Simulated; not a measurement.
# InBi (P4/nmm): further runs, part 2 of 2

The steps go on from the part before.

## (5) Band structure, LDA, spin-orbit coupling, no magnetisation

The input, input.yaml:

```yaml
crystal:
  lattice:
    - [4.9589, 0.0, 0.0]
    - [0.0, 4.9589, 0.0]
    - [0.0, 0.0, 4.8396]
  atoms:
    - { symbol: Bi, position: [0.5, 0.0, 0.6082] }
    - { symbol: Bi, position: [0.0, 0.5, 0.3918] }
    - { symbol: In, position: [0.5, 0.5, 0.0] }
    - { symbol: In, position: [0.0, 0.0, 0.0] }
hamiltonian:
  xc: lda
  pseudopotentials: { kind: paw_fr }
magnetization:
  noncollinear: true
  spin_orbit: true
kpoints:
  mp_grid: { grid: [5, 5, 5] }
  band_path:
    path:
      - [[0.0, 0.0, 0.0], [0.0, 0.5, 0.0], [0.5, 0.5, 0.0], [0.0, 0.0, 0.0], [0.0, 0.0, 0.5], [0.0, 0.5, 0.5], [0.5, 0.5, 0.5], [0.0, 0.0, 0.5]]
      - [[0.0, 0.5, 0.0], [0.0, 0.5, 0.5]]
      - [[0.5, 0.5, 0.0], [0.5, 0.5, 0.5]]
    npoints: 14
scf:
  occupations: { method: fermi_dirac, width: 0.05 }
  n_extra_bands: 10
output:
  forces: true
  stress: true
  eigenvalues: true
  fatbands: true
```

Potentials or basis: built-in PAW.

Started as:

```
$ dft run input.yaml --threads 2 --pin off --max-ram 5632MiB --backend cpu --events-out ev --progress --plain --runs-dir out
```

What it wrote:

```text
Warning: RAYON_NUM_THREADS=2 ignored (pool sized by the plan → 2); use --threads N
scf.n_extra_bands = 10 over 56 filled bands (N_el = 56.0): the run solves 66 bands
Engine: dft, x86_64-unknown-linux-gnu
Pseudopotentials: kind: paw_fr
Pseudopotential: Bi, paw_fr, valence charge 15, recommended cutoff 420 eV (normal), Bi.paw#standard-fr
Pseudopotential: In, paw_fr, valence charge 13, recommended cutoff 420 eV (normal), In.paw#standard-fr
Functional definition: SPW92
  exchange = slater_x
  correlation = pw_c
non-collinear run that drives no moment, with spin-orbit: no starting moment large enough to seed its density (crystal.atoms[].spin), no starting occupations that ask for one, no magnetisation constraint and no magnetic field, so the semilocal B_xc is pinned to zero
Crystal: 4 atoms, lattice volume = 119.009 Å³
Basis set: ecut = 420 eV, 2325 PW (Γ)
Bands: 66, of which v1, the nominal top of the filled ones, is band 56 counted from 1 (55 counted from 0)
Symmetry: 16 space group operations + 16 with time reversal
Magnetic group: BNS 129.412 (UNI 1072), of the structure as read, at distance tolerance 4.9e-5 Å
[... 40 lines left out ...]
  E_local      = -5180.634991  (includes V_loc(G=0)·N_el)
  E_nonlocal   = 1867.456813
  E_hartree    = 1819.478191
  E_xc         = -730.649684
  E_vxc        = -493.845723  (∫ρ·V_xc dr)
  E_paw        = -28817.168707  (= ΣΔE_a)
  E_vpaw       = -1179.533227  (= ΣTr[D̂ρ^β])
  E_aug_tail   = -0.000881  (compensation charges beyond the density's cutoff)
  E_ewald      = -5223.491938
  E_core_change = 0.634482  (= ΣΔE_core)
  E_smearing   = -0.005282  (= −TS)
  E_closure    = -0.000000  (closes the sum)
  Σ components = -35169.661109   (vs F -35169.661109, Δ=0.00e0)
--- Forces (eV/Å), atoms counted from 1 ---
  atom   1  Bi     0.00000000     0.00000000     0.07334293
  atom   2  Bi     0.00000000     0.00000000    -0.07334293
  atom   3  In     0.00000000     0.00000000    -0.00000000
  atom   4  In     0.00000000     0.00000000    -0.00000000
  max |Σ_I F_I| component: 3.47e-18 eV/Å
--- Stress (GPa, compression-positive) ---
       -1.297622       0.000000       0.000000
        0.000000      -1.297622       0.000000
        0.000000       0.000000      -1.643160
  P = ⅓ Tr σ = -1.4128 GPa (-14.128 kbar)
--- Band table (eV; the first three rows and the last of 18) ---
  k-point 0: bands = ["-14.0504", "-14.0504", "-14.0322", "-14.0322", "-14.0292", "-14.0292", "-14.0259", "-14.0259", "-11.0692", "-11.0692", "-11.0539", "-11.0539", "-11.0312", "-11.0312", "-11.0267", "-11.0267", "-11.0191", "-11.0191", "-10.9985", "-10.9985", "-4.9710", "-4.9710", "-4.9538", "-4.9538", "-4.9420", "-4.9420", "-4.9345", "-4.9345", "-4.1670", "-4.1670", "-4.1347", "-4.1347", "-4.1005", "-4.1005", "-4.0489", "-4.0489", "-4.0214", "-4.0214", "-3.9896", "-3.9896", "-2.1513", "-2.1513", "0.4870", "0.4870", "5.2809", "5.2809", "6.1563", "6.1563", "6.8954", "6.8954", "7.0836", "7.0836", "7.6158", "7.6158", "10.2827", "10.2827", "10.6028", "10.6028", "11.6555", "11.6555", "13.0603", "13.0603", "13.1705", "13.1705", "13.5446", "13.5446"]
  k-point 1: bands = ["-14.0504", "-14.0504", "-14.0317", "-14.0317", "-14.0292", "-14.0292", "-14.0257", "-14.0257", "-11.0688", "-11.0688", "-11.0537", "-11.0537", "-11.0298", "-11.0298", "-11.0267", "-11.0267", "-11.0180", "-11.0180", "-10.9989", "-10.9989", "-4.9716", "-4.9716", "-4.9544", "-4.9544", "-4.9414", "-4.9414", "-4.9373", "-4.9373", "-4.1710", "-4.1710", "-4.1354", "-4.1354", "-4.0987", "-4.0987", "-4.0485", "-4.0485", "-4.0230", "-4.0230", "-3.9909", "-3.9909", "-1.9687", "-1.9687", "0.3097", "0.3097", "4.4832", "4.4832", "6.3210", "6.3210", "7.2035", "7.2035", "7.2124", "7.2124", "8.6731", "8.6731", "10.0774", "10.0774", "10.3256", "10.3256", "10.9823", "10.9823", "12.2730", "12.2730", "12.5126", "12.5126", "13.1893", "13.1893"]
  k-point 2: bands = ["-14.0503", "-14.0503", "-14.0309", "-14.0309", "-14.0292", "-14.0292", "-14.0253", "-14.0253", "-11.0681", "-11.0681", "-11.0534", "-11.0534", "-11.0276", "-11.0276", "-11.0267", "-11.0267", "-11.0161", "-11.0161", "-10.9994", "-10.9994", "-4.9725", "-4.9725", "-4.9548", "-4.9548", "-4.9421", "-4.9421", "-4.9410", "-4.9410", "-4.1772", "-4.1772", "-4.1365", "-4.1365", "-4.0963", "-4.0963", "-4.0477", "-4.0477", "-4.0255", "-4.0255", "-3.9926", "-3.9926", "-1.5432", "-1.5432", "-0.1451", "-0.1451", "3.7690", "3.7690", "6.8784", "6.8784", "7.4708", "7.4708", "8.0914", "8.0914", "8.5537", "8.5537", "9.4272", "9.4272", "9.4624", "9.4624", "11.1333", "11.1333", "11.6447", "11.6447", "12.6221", "12.6221", "13.8561", "13.8561"]
  k-point 17: bands = ["-14.0436", "-14.0436", "-14.0409", "-14.0409", "-14.0260", "-14.0260", "-14.0237", "-14.0237", "-11.0509", "-11.0509", "-11.0462", "-11.0462", "-11.0400", "-11.0400", "-11.0322", "-11.0322", "-11.0141", "-11.0141", "-11.0073", "-11.0073", "-4.9627", "-4.9627", "-4.9596", "-4.9596", "-4.9504", "-4.9504", "-4.9403", "-4.9403", "-4.1497", "-4.1497", "-4.1303", "-4.1303", "-4.1032", "-4.1032", "-4.0942", "-4.0942", "-4.0272", "-4.0272", "-4.0240", "-4.0240", "-0.4441", "-0.4441", "-0.2614", "-0.2614", "4.3378", "4.3378", "4.7154", "4.7154", "5.7564", "5.7564", "6.2483", "6.2483", "6.8674", "6.8674", "7.5050", "7.5050", "12.5922", "12.5922", "13.1868", "13.1868", "14.9116", "14.9116", "15.0359", "15.0359", "15.6097", "15.6097"]
```

bands.tsv:

```text
[... 96 lines left out ...]
```

Wall time 40 s (2 threads of AMD EPYC 9R45 (Zen 5), shared host); peak memory 1.3 GiB.

What came out:

- Free energy: -35169.6611 eV
- Pressure: -1.4 GPa
- Largest force: 0.073 eV/Å
- Band gap on the k mesh: none (metal or under the smearing width)

Forces in eV/Å, atoms in the order of the input:
```
Bi   0.000  0.000  0.073
Bi   0.000  0.000 -0.073
In   0.000  0.000  0.000
In   0.000  0.000  0.000
```

Levels at the corners of the path, in eV from the Fermi level:
```csv
point,band 52,band 53,band 54,band 55,band 56,band 57,band 58,band 59,band 60,band 61
Γ,-2.86,-2.32,-2.32,0.34,0.34,0.66,0.66,1.72,1.72,3.12
X,-2.44,-1.28,-1.28,-1.28,-1.28,1.37,1.37,1.37,1.37,2.58
M,-1.41,-0.10,-0.10,-0.10,-0.10,0.73,0.73,0.73,0.73,1.03
Γ,-2.86,-2.32,-2.32,0.34,0.34,0.66,0.66,1.72,1.72,3.12
Z,-1.50,-1.29,-1.29,-1.13,-1.13,-0.68,-0.68,1.02,1.02,2.22
R,-1.77,-0.70,-0.70,-0.70,-0.70,0.08,0.08,0.08,0.08,1.90
A,-4.31,-3.56,-3.56,-3.56,-3.56,3.59,3.59,3.59,3.59,5.99
Z,-1.50,-1.29,-1.29,-1.13,-1.13,-0.68,-0.68,1.02,1.02,2.22
X,-2.44,-1.28,-1.28,-1.28,-1.28,1.37,1.37,1.37,1.37,2.58
R,-1.77,-0.70,-0.70,-0.70,-0.70,0.08,0.08,0.08,0.08,1.90
M,-1.41,-0.10,-0.10,-0.10,-0.10,0.73,0.73,0.73,0.73,1.03
A,-4.31,-3.56,-3.56,-3.56,-3.56,3.59,3.59,3.59,3.59,5.99
```

Caveat: the PAW data sets come from PBE, with cores solved anew for the run's functional, which leaves a small shift of forces and pressure.

## (6) Band structure, PBEsol

input.yaml: that of step 5 with these lines changed.

```diff
@@ -11,9 +11,6 @@
 hamiltonian:
-  xc: lda
-  pseudopotentials: { kind: paw_fr }
-magnetization:
-  noncollinear: true
-  spin_orbit: true
+  xc: pbesol
+  pseudopotentials: { kind: paw }
 kpoints:
-  mp_grid: { grid: [5, 5, 5] }
+  mp_grid: { grid: [6, 6, 6] }
   band_path:
@@ -31,2 +28,6 @@
   eigenvalues: true
-  fatbands: true
+  fatbands: false
+  write_density: true
+  write_potential: true
+  elf: true
+  volumetric_format: npy
```

Potentials or basis: built-in PAW.

Started as:

```
$ dft run input.yaml --threads 2 --pin off --max-ram 5632MiB --backend cpu --events-out ev --progress --plain --runs-dir out
```

Wall time 3.5 s (2 threads of AMD EPYC 9R45 (Zen 5), shared host); peak memory 0.72 GiB.

The run converged. Its results:

* Free energy: -35534.9082 eV
* Pressure: -0.8 GPa
* Largest force: 0.024 eV/Å
* Band gap on the k mesh: none (metal or under the smearing width)

Forces on the atoms (eV/Å):
```
Bi   0.000  0.000 -0.024
Bi   0.000  0.000  0.024
In   0.000  0.000  0.000
In   0.000  0.000  0.000
```

Stress tensor (GPa, compression positive):
```
-1.02  0.00  0.00
 0.00 -1.02  0.00
 0.00  0.00 -0.47
```

Levels at the corners of the path, in eV from the Fermi level:
```tsv
point	band 25	band 26	band 27	band 28	band 29	band 30	band 31	band 32
Γ	-3.31	-2.70	-2.00	0.79	1.12	1.12	3.29	3.29
X	-1.77	-1.77	-1.65	-1.65	1.37	1.37	2.88	2.88
M	-1.03	-1.03	0.24	0.24	0.72	0.72	0.81	0.81
Γ	-3.31	-2.70	-2.00	0.79	1.12	1.12	3.29	3.29
Z	-1.83	-1.83	-1.16	-1.16	-0.97	1.02	2.77	3.67
R	-1.16	-1.16	-0.82	-0.82	-0.01	-0.01	1.94	1.94
A	-4.09	-4.09	-3.63	-3.63	4.29	4.29	5.84	5.84
Z	-1.83	-1.83	-1.16	-1.16	-0.97	1.02	2.77	3.67
X	-1.77	-1.77	-1.65	-1.65	1.37	1.37	2.88	2.88
R	-1.16	-1.16	-0.82	-0.82	-0.01	-0.01	1.94	1.94
M	-1.03	-1.03	0.24	0.24	0.72	0.72	0.81	0.81
A	-4.09	-4.09	-3.63	-3.63	4.29	4.29	5.84	5.84
```

Caveat: spin-orbit coupling is left out, which moves the levels of the heavy elements; the PAW data sets come from PBE, with cores solved anew for the run's functional, which leaves a small shift of forces and pressure.

## (7) The runs side by side

| level | spin | k mesh | gap on the mesh (eV) | pressure (GPa) | largest force (eV/Å) |
| --- | --- | --- | --- | --- | --- |
| PBE | off | 6 × 6 × 6 | none | 2.0 | 0.12 |
| PBE | SOC, no magnetisation | 5 × 5 × 5 | none | 2.8 | 0.15 |
| LDA | off | 6 × 6 × 6 | none | -2.3 | 0.11 |
| LDA | SOC, no magnetisation | 5 × 5 × 5 | none | -1.4 | 0.07 |
| PBEsol | off | 6 × 6 × 6 | none | -0.8 | 0.02 |

Alike in all rows: task band structure; potentials or basis built-in PAW; cell as given; cutoff (eV) 420; smearing fermi-dirac 0.05 eV.

Every run on the cell as given and a fine mesh finds a metal. The pressure there spans -2.3 GPa (LDA) to 2.8 GPa (PBE); a positive pressure means that this level wants a larger cell, a negative one a smaller.

Caveats: spin-orbit coupling is left out, which moves the levels of the heavy elements (some runs); the PAW data sets come from PBE, with cores solved anew for the run's functional, which leaves a small shift of forces and pressure (some runs).

Absolute energies hang on the potentials; compare differences alone.
